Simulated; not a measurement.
**TiPbO3: one run, from forces to fields**

One self-consistent run on TiPbO3 (a database entry, slightly rescaled), nothing relaxed, to see its forces and stress, its levels, and how its atoms share the electrons.

Program: an electronic-structure code. Level of theory: DFT, PBE, with U_eff = 4.56 eV on Ti d, no spin polarisation, plane waves, PAW. These are calculated values, not measurements.

### 1 The cell

Symmetry: P4mm, No. 99, tetragonal system. Conventional cell: a = 3.856 Å, b = 3.856 Å, c = 4.130 Å, α = 90.00°, β = 90.00°, γ = 90.00°. Around Pb (site symmetry 4mm) lie 8 O at 2.48 to 2.77 Å. Around Ti (site symmetry 4mm) lie 5 O at 1.74 to 1.96 Å. Around O (site symmetry 4mm) lie 1 Ti at 1.74 Å. O (site symmetry 2mm) has 2 Ti at 1.96 Å and 2 Pb at 2.48 Å as nearest neighbours.

In its conventional cell, by symmetry (the run takes the cell typed in the input):

```cif
data_structure
_symmetry_space_group_name_H-M 'P4mm'
_symmetry_Int_Tables_number 99
_cell_length_a 3.8564
_cell_length_b 3.8564
_cell_length_c 4.1297
_cell_angle_alpha 90.000
_cell_angle_beta 90.000
_cell_angle_gamma 90.000
_cell_volume 61.42
loop_
_atom_site_label
_atom_site_type_symbol
_atom_site_symmetry_multiplicity
_atom_site_Wyckoff_symbol
_atom_site_fract_x
_atom_site_fract_y
_atom_site_fract_z
_atom_site_occupancy
Pb1 Pb 1 a 0.00000 0.00000 0.00000 1
Ti1 Ti 1 b 0.50000 0.50000 0.46000 1
O1 O 1 b 0.50000 0.50000 0.88200 1
O2 O 2 c 0.00000 0.50000 0.37900 1
```

Its first density is an earlier solution for the same cell, read from a checkpoint.

### 2 The run

Contents of input.yaml:

```yaml
crystal:
  lattice:
    - [3.85640453, 0.0, 0.0]
    - [0.0, 7.71280906, 0.0]
    - [0.0, 0.0, 4.12966965]
  atoms:
    - { symbol: Pb, position: [0.0, 0.0, 0.0] }
    - { symbol: Pb, position: [0.0, 0.5, 0.0] }
    - { symbol: Ti, position: [0.5, 0.25, 0.54] }
    - { symbol: Ti, position: [0.5, 0.75, 0.54] }
    - { symbol: O, position: [0.5, 0.25, 0.118] }
    - { symbol: O, position: [0.5, 0.75, 0.118] }
    - { symbol: O, position: [0.5, 0.0, 0.621] }
    - { symbol: O, position: [0.5, 0.5, 0.621] }
    - { symbol: O, position: [0.0, 0.25, 0.621] }
    - { symbol: O, position: [0.0, 0.75, 0.621] }
  symmetry: { tolerance: 0.0003 }
kpoints:
  mp_grid: { grid: [7, 4, 6], shift: [0, 0, 0] }
  band_path:
    path:
      - [0.0, 0.0, 0.0]
      - [-0.5, 0.0, 0.0]
      - [-0.5, -1.0, 0.0]
      - [0.0, 0.0, 0.0]
      - [0.0, 0.0, -0.5]
      - [-0.5, 0.0, -0.5]
      - [-0.5, -1.0, -0.5]
      - [0.0, 0.0, -0.5]
      - [-0.5, 0.0, 0.0]
      - [-0.5, 0.0, -0.5]
      - [-0.5, -1.0, 0.0]
    npoints: 6
magnetization:
  spin_polarized: false
scf:
  occupations: { method: fermi_dirac }
  lower_state_search: "off"
  max_iter: 200
hamiltonian:
  pseudopotentials: { kind: paw }
  xc: pbe
  hubbard:
    projectors: all-electron-ortho-atomic
    sites: [{ species: Ti, l: d, u_eff: 4.56 }]
basis:
  ecutwfc: 420
  fft_grid_basis: typed
output:
  forces: true
  stress: true
  eigenvalues: true
  bader: true
  populations: true
  elf: true
  write_potential: true
  volumetric_format: npy
  dos:
    e_range: [-12, 8]
    de: 0.05
    projected: { site_lists: { O: [O], Pb: [Pb], Ti: [Ti] } }
checkpoint:
  read: saved_state
```

What it wrote (excerpt; [...] marks lines left out):

```text
Warning: checkpoint.read: basis.xc_grid differs: saved 1, current 2 (points along each axis for each point of the dense box; where the key is left out runs that use forces, runs that use the stress, dielectric runs by a finite field, finite-displacement phonons, runs of [...]
Warning: RAYON_NUM_THREADS=1 ignored (pool sized by the plan → 1); use --threads N
Pb: projections on atomic orbitals take those of the free atom [Xe 4f14] 5d10 6s2 6p2, of charge +0.00 (hamiltonian.pseudopotentials.projection_atoms); the dataset's partial waves leave at most 2.1e-5 of an orbital's norm unspanned inside its sphere
Ti: projections on atomic orbitals take those of the free atom [Ne] 3s2 3p6 3d2 4s2, of charge +0.00 (hamiltonian.pseudopotentials.projection_atoms); the dataset's partial waves leave at most 4.1e-7 of an orbital's norm unspanned inside its sphere
O: projections on atomic orbitals take those of the free atom [He] 2s2 2p4, of charge +0.00 (hamiltonian.pseudopotentials.projection_atoms); the dataset's partial waves leave at most 1.9e-8 of an orbital's norm unspanned inside its sphere
[...]
Pseudopotentials: kind: paw
Pseudopotential: Pb, paw, valence charge 14, recommended cutoff 420 eV (normal), Pb.paw
Pseudopotential: Ti, paw, valence charge 12, recommended cutoff 420 eV (normal), Ti.paw
Pseudopotential: O, paw, valence charge 6, recommended cutoff 420 eV (normal), O.paw
Functional definition: PBE
[...]
Crystal: 10 atoms, lattice volume = 122.832 Å³
[...]
NSCF: frozen V_eff on 61 k-points
SCF converged after 7 iterations
Free energy (F): -32216.884933 eV
[...]
E sigma→0 (E₀):  -32216.884933 eV
Entropy (-TS):   -0.000001 eV (-0.000 meV/atom)
Fermi energy:    12.272891 eV
[...]
--- Forces (eV/Å), atoms counted from 1 ---
  atom   1  Pb     0.00000000     0.00000000     0.30147097
  atom   2  Pb     0.00000000     0.00000000     0.30147097
  atom   3  Ti    -0.00000000    -0.00000000     0.81208521
  atom   4  Ti    -0.00000000    -0.00000000     0.81208521
  atom   5  O     -0.00000000     0.00000000    -1.21890914
  atom   6  O     -0.00000000     0.00000000    -1.21890914
  atom   7  O      0.00000000     0.00000000     0.05268855
  atom   8  O      0.00000000     0.00000000     0.05268855
[...]
--- Stress (GPa, compression-positive) ---
       12.486230       0.000000       0.000000
        0.000000      12.486748       0.000000
        0.000000       0.000000      14.426394
  P = ⅓ Tr σ = 13.1331 GPa (131.331 kbar)
--- Band table (eV; the first three rows and the last of 48) ---
[...]
Occupation matrices written to <dir>
--- Löwdin populations: 10 sites ---
  site symbol       q [e]
     0     Pb     13.0813
     1     Pb     13.0813
     2     Ti     10.5419
     3     Ti     10.5419
     4      O      6.6827
     5      O      6.6827
     6      O      6.7598
     7      O      6.7598
     8      O      6.7598
     9      O      6.7598
  spilling = 0.003965 (of n_electrons = 88.000000)
--- Bader charges: 10 sites ---
  site symbol  charge [e]  shift [e]
     0     Pb      1.3674     0.0002
     1     Pb      1.3674     0.0002
     2     Ti      2.3502     0.0066
     3     Ti      2.3502     0.0066
     4      O     -1.1929     0.0040
     5      O     -1.1929     0.0040
     6      O     -1.2624     0.0012
     7      O     -1.2624     0.0012
     8      O     -1.2624     0.0012
     9      O     -1.2624     0.0012
  estimated error of the sums over rays = 5.3e-4 e
```

Run time: 2.7 min. Hardware: 1 thread of an Arm CPU, shared host; peak memory 0.82 GiB.

### 3 Forces and stress

The largest forces, with each atom's nearest neighbour:

| atom | force (eV/Å) | nearest | distance (Å) | direction |
| --- | --- | --- | --- | --- |
| O5 | 1.219 | Ti3 | 1.74 | away from it |
| O6 | 1.219 | Ti4 | 1.74 | away from it |
| Ti3 | 0.812 | O5 | 1.74 | away from it |
| Ti4 | 0.812 | O6 | 1.74 | away from it |
| Pb2 | 0.301 | O8 | 2.48 | (others are as near) |
| Pb1 | 0.301 | O7 | 2.48 | (others are as near) |
| O7 | 0.053 | Ti3 | 1.96 | (others are as near) |
| O8 | 0.053 | Ti3 | 1.96 | (others are as near) |

Principal stresses (compression positive): 12.49, 12.49, 14.43 GPa; their mean, the pressure, is 13.13 GPa.

### 4 Bands along the path

From bands.tsv, levels at the corners of the path, in eV from the valence-band top on the mesh:

| point | band 42 | band 43 | band 44 | band 45 | band 46 | band 47 |
| --- | --- | --- | --- | --- | --- | --- |
| Γ | -1.58 | -1.58 | 0.00 | 2.46 | 3.03 | 3.28 |
| X | -1.72 | -0.66 | 0.00 | 3.03 | 3.40 | 3.63 |
| M | -1.72 | -0.66 | 0.00 | 3.03 | 3.40 | 3.63 |
| Γ | -1.58 | -1.58 | 0.00 | 2.46 | 3.03 | 3.28 |
| Z | -1.07 | -0.99 | -0.48 | 2.45 | 2.71 | 3.58 |
| R | -0.92 | -0.92 | -0.69 | 3.58 | 3.68 | 3.68 |
| A | -0.92 | -0.92 | -0.69 | 3.58 | 3.68 | 3.68 |
| Z | -1.07 | -0.99 | -0.48 | 2.45 | 2.71 | 3.58 |
| X | -1.72 | -0.66 | 0.00 | 3.03 | 3.40 | 3.63 |
| R | -0.92 | -0.92 | -0.69 | 3.58 | 3.68 | 3.68 |
| M | -1.72 | -0.66 | 0.00 | 3.03 | 3.40 | 3.63 |

The run's cell holds 2 primitive cells of the atoms' lattice, so the bands are folded into its smaller zone: labels follow the primitive zone, and direct or indirect refers to the folded bands.

The same bands between the corners:

```
distance (1/Å)  band 44  band 45
          0.00     0.00     2.46
          0.27    -0.37     2.82
          0.54    -0.78     3.19
          0.81     0.00     3.03
          1.09    -0.37     2.93
          1.36    -0.37     2.93
          1.63     0.00     3.03
          2.01    -0.73     3.00
          2.40    -0.73     2.94
          2.78     0.00     2.46
          3.03    -0.23     2.46
          3.29    -0.70     2.45
          3.54    -0.48     2.45
          3.81    -0.49     2.79
          4.09    -0.83     3.35
          4.36    -0.69     3.58
          4.63    -0.94     3.58
          4.90    -0.94     3.58
          5.17    -0.69     3.58
          5.56    -1.06     3.34
          5.94    -0.72     2.84
          6.32    -0.48     2.45
          6.70    -0.85     2.80
          7.07    -0.70     3.27
          7.44     0.00     3.03
          7.69    -0.23     3.46
          7.95    -0.68     3.61
          8.20    -0.69     3.58
          8.57    -0.95     3.43
          8.94    -0.69     3.08
          9.31     0.00     3.03
```

### 5 States by energy

Counts of states in windows (eV from the Fermi level; tetrahedra), total and projected:

| from | to | total | O p | Pb s | Pb p | Ti d |
| --- | --- | --- | --- | --- | --- | --- |
| -10.0 | -9.0 | 0.01 | 0.01 | 0.01 | 0.00 | 0.00 |
| -9.0 | -8.0 | 3.83 | 1.16 | 2.25 | 0.05 | 0.20 |
| -8.0 | -7.0 | 0.15 | 0.04 | 0.09 | 0.00 | 0.00 |
| -7.0 | -6.0 | 2.70 | 1.86 | 0.00 | 0.24 | 0.40 |
| -6.0 | -5.0 | 8.19 | 5.86 | 0.04 | 0.66 | 1.27 |
| -5.0 | -4.0 | 7.18 | 5.46 | 0.16 | 0.38 | 0.87 |
| -4.0 | -3.0 | 8.84 | 7.34 | 0.27 | 0.21 | 0.74 |
| -3.0 | -2.0 | 7.55 | 6.45 | 0.51 | 0.19 | 0.26 |
| -2.0 | -1.0 | 1.55 | 1.09 | 0.33 | 0.06 | 0.05 |
| -1.0 | 0.0 | 0.00 | 0.00 | 0.00 | 0.00 | 0.00 |
| 0.0 | 1.0 | 0.00 | 0.00 | 0.00 | 0.00 | 0.00 |
| 1.0 | 2.0 | 1.89 | 0.12 | 0.00 | 0.12 | 1.58 |
| 2.0 | 3.0 | 10.71 | 1.29 | 0.02 | 1.16 | 7.83 |

On the mesh the valence top lies at -1.15 eV and the conduction bottom at 1.30 eV on this scale. The bands computed are complete only to about 3.3 eV above the Fermi level.

### 6 Atomic charges

By element, from the tables in the log (a charge is positive for electrons lost): Löwdin charges also hold the electrons that the projection spills.

| element | atoms | Bader charge (e) | Bader volume (Å³) | Löwdin charge (e) |
| --- | --- | --- | --- | --- |
| Pb | 2 | +1.37 | 18.8 | +0.92 |
| Ti | 2 | +2.35 | 6.9 | +1.46 |
| O | 6 | -1.26 to -1.19 | 11.8 to 12.2 | -0.76 to -0.68 |

The Löwdin projection spills 0.4 % of the electrons and depends on the orbitals chosen; where it disagrees with Bader's partition, neither is an observable.

Eigenvalues of the corrected shells' occupation matrices:

| atom | shell | spin | eigenvalues |
| --- | --- | --- | --- |
| Ti3 | d | each | 0.14 0.18 0.18 0.28 0.29 |
| Ti4 | d | each | 0.14 0.18 0.18 0.28 0.29 |

### 7 Maps of the fields

Maps in the plane spanned by a and c at height 0.250 along b (axes of the input's cell), one cell: a runs left to right (12 points from zero), c bottom to top (13 points), 90° apart. Inside the augmentation spheres the fields are the smooth ones.

Valence density. Values in e/Å³, 13 rows by 12 columns:
```
 0.13  0.12  0.10  0.13  0.28  0.57  0.76  0.57  0.28  0.13  0.10  0.12
 0.42  0.33  0.20  0.13  0.14  0.21  0.26  0.21  0.14  0.13  0.20  0.33
 1.79  1.23  0.53  0.23  0.18  0.30  0.42  0.30  0.18  0.23  0.53  1.23
 5.89  3.94  1.24  0.44  0.53  1.94  3.22  1.94  0.53  0.44  1.24  3.94
 7.70  5.58  1.74  0.67  1.84  6.32  8.66  6.32  1.84  0.67  1.74  5.58
 5.31  3.55  1.21  0.65  2.87  8.45 10.00  8.45  2.87  0.65  1.21  3.55
 1.42  1.03  0.52  0.39  1.73  6.13  8.32  6.13  1.73  0.39  0.52  1.03
 0.33  0.28  0.20  0.20  0.51  1.84  2.91  1.84  0.51  0.20  0.20  0.28
 0.10  0.09  0.10  0.18  0.43  0.97  1.33  0.97  0.43  0.18  0.10  0.09
 0.05  0.05  0.09  0.25  0.84  2.45  3.77  2.45  0.84  0.25  0.09  0.05
 0.04  0.05  0.10  0.34  1.43  5.13  7.34  5.13  1.43  0.34  0.10  0.05
 0.05  0.05  0.10  0.32  1.36  4.94  7.12  4.94  1.36  0.32  0.10  0.05
 0.06  0.07  0.09  0.21  0.70  2.07  3.24  2.07  0.70  0.21  0.09  0.07
```

ELF. Values, 13 rows by 12 columns:
```
0.17 0.12 0.05 0.09 0.44 0.74 0.80 0.74 0.44 0.09 0.05 0.12
0.63 0.54 0.26 0.07 0.08 0.16 0.19 0.16 0.08 0.07 0.26 0.54
0.82 0.81 0.67 0.22 0.05 0.10 0.19 0.10 0.05 0.22 0.67 0.81
0.60 0.76 0.81 0.29 0.17 0.64 0.76 0.64 0.17 0.29 0.81 0.76
0.23 0.65 0.82 0.24 0.48 0.58 0.34 0.58 0.48 0.24 0.82 0.65
0.67 0.79 0.78 0.18 0.63 0.37 0.00 0.37 0.63 0.18 0.78 0.79
0.82 0.81 0.59 0.10 0.53 0.60 0.33 0.60 0.53 0.10 0.59 0.81
0.62 0.53 0.22 0.06 0.14 0.39 0.47 0.39 0.14 0.06 0.22 0.53
0.15 0.10 0.07 0.14 0.32 0.41 0.45 0.41 0.32 0.14 0.07 0.10
0.03 0.03 0.09 0.46 0.77 0.81 0.77 0.81 0.77 0.46 0.09 0.03
0.02 0.03 0.15 0.60 0.82 0.68 0.34 0.68 0.82 0.60 0.15 0.03
0.02 0.03 0.12 0.57 0.82 0.71 0.42 0.71 0.82 0.57 0.12 0.03
0.04 0.04 0.06 0.34 0.76 0.84 0.82 0.84 0.76 0.34 0.06 0.04
```

Atoms within 0.2 Å of the plane, in fractions of a and c: Ti at (0.50, 0.54), O at (0.50, 0.12), O at (0.00, 0.62).

Along short contacts, where the density is least:

| contact | length (Å) | minimum at (fraction) | density (e/Å³) | ELF |
| --- | --- | --- | --- | --- |
| Ti3–O5 | 1.743 | deep in a PAW sphere | – | – |
| Pb1–O7 | 2.483 | 0.53 | 0.316 | 0.16 |

### 8 Summary of results

| quantity | value |
| --- | --- |
| largest force | 1.219 eV/Å on O |
| pressure | 13.1 GPa |
| gap (mesh and path) | 2.45 eV, indirect |
| least direct gap | 2.46 eV |
| Bader charges | Pb +1.37, Ti +2.35, O -1.26 to -1.19 e |

In words: There is a gap of 2.45 eV, with the least direct gap at 2.46 eV; within 0.7 eV of the edges the states project mainly on O p (65 %) and Pb s (26 %) below and Ti d (83 %) above. At 13.1 GPa the cell is compressed and would expand, and unequal principal stresses would change its shape. Ti loses most charge (+2.35 e on average) and O gains most (-1.24 e). At the density minimum between Pb and O (2.48 Å) the ELF is 0.16 and the density 0.32 e/Å³, a closed-shell (ionic or weak) contact.
